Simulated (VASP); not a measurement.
Input of a VASP 6.6.1 run:

File INCAR:

```
SYSTEM = SnS
  PREC = Accurate
  ENCUT = 600
  EDIFF = 1E-6
  ISMEAR = 0
  SIGMA = 0.02
  LREAL = .FALSE.
  LASPH = .TRUE.
  NELM = 100
  ALGO = Normal
  ISIF = 3
  LWAVE = .FALSE.
  LCHARG = .FALSE.
  GGA = PS
  IBRION = 2
  NSW = 70
  EDIFFG = -0.005
```

KPOINTS

```
regular mesh
0
G
  8 8 8
  0 0 0
```

The input POSCAR:

```
SnS
1.0
    0.0000000000      2.8841323413      2.8841323413
    2.8841323413      0.0000000000      2.8841323413
    2.8841323413      2.8841323413      0.0000000000
Sn S
1 1
Direct
    0.5000000000      0.5000000000      0.5000000000
    0.0000000000      0.0000000000      0.0000000000
```

Potentials or basis: VASP PAW PBE potentials, release 64 (Sn_d, S).

Command:

```console
$ cat potpaw_PBE.64/Sn_d/POTCAR potpaw_PBE.64/S/POTCAR > POTCAR
$ mpirun -np 1 vasp_std > vasp.out
```

Task: Estimate the space group after relaxing (to 0.05 Å).

Result: Fm-3m (No. 225).

Task: Estimate the relaxed cell.

Result: a = 4.059 Å, b = 4.059 Å, c = 4.059 Å, α = 60.00°, β = 60.00°, γ = 60.00°.

Final structure:
```xyz
2
Lattice="0.0000 2.8704 2.8704 2.8704 0.0000 2.8704 2.8704 2.8704 0.0000" Properties=species:S:1:pos:R:3 pbc="T T T"
Sn    2.8704    2.8704    2.8704
S     0.0000    0.0000    0.0000
```

Run time: the PBEsol cell relaxation behind this (2 atoms in its input) took 46 s of wall time on one MPI rank of Intel Xeon Platinum 8488C (Sapphire Rapids). The host was shared with other jobs.
